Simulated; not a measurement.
## Nb₃Al₂N, one structure, two calculations

Cell: a Materials Project structure (computed, not necessarily an observed phase), atoms as given.

```cif
data_Nb3Al2N
_symmetry_space_group_name_H-M 'P4_132'
_symmetry_Int_Tables_number 213
_cell_length_a 7.0634
_cell_length_b 7.0634
_cell_length_c 7.0634
_cell_angle_alpha 90.000
_cell_angle_beta 90.000
_cell_angle_gamma 90.000
loop_
_atom_site_label
_atom_site_type_symbol
_atom_site_symmetry_multiplicity
_atom_site_Wyckoff_symbol
_atom_site_fract_x
_atom_site_fract_y
_atom_site_fract_z
Al Al 8 c 0.1786 0.8214 0.3214
Nb Nb 12 d 0.7954 0.9546 0.3750
N N 4 a 0.8750 0.1250 0.6250
```

One atom of each set is listed.

First run. Level of theory: DFT, PBE, plane waves and PAW, scalar-relativistic, 420 eV cutoff, Γ-centred 5×5×5 k-points, Fermi–Dirac smearing 0.05 eV.

```tsv
site	V_zz (10²¹ V/m²)	η
Al	-1.04	0.00
Nb	9.55	0.30
N	-0.69	0.00
```

Second run. The same atoms and settings, except that the functional is r2SCAN and the cutoff is 500 eV.

Problem. Given the first result, estimate the second.

Solution. 

```csv
site,V_zz,η,change of V_zz
Al,-1.07,0.00,-0.03
Nb,9.36,0.31,-0.19
N,-0.86,0.00,-0.17
```

The largest change of V_zz is on Nb, from 9.55 to 9.36. In per cent, |V_zz| changes by -2 on Nb (all sites that start above 2).

With no gap above 0.1 eV, as in a metal, the gradients can converge slowly in k. Without spin–orbit coupling (the program notes it for Nb) the gradients can shift by some per cent, and by up to a factor of two, as the program warns.
For the second run: With these PAW files V_zz is typically within 2 to 3 % of all-electron values, but misses above 10 % occur on Al.

Run times: of two timed runs behind this (inputs of 24 atoms), the shorter took 72 s of wall time and the longer 2.6 min, on one thread of Arm Neoverse V1. Launch command: `dft run input.yaml --threads 1 --pin off --max-ram 2560MiB --backend cpu --events-out ev --progress --plain --runs-dir out`. The hosts were shared with other jobs. The program was a development build.
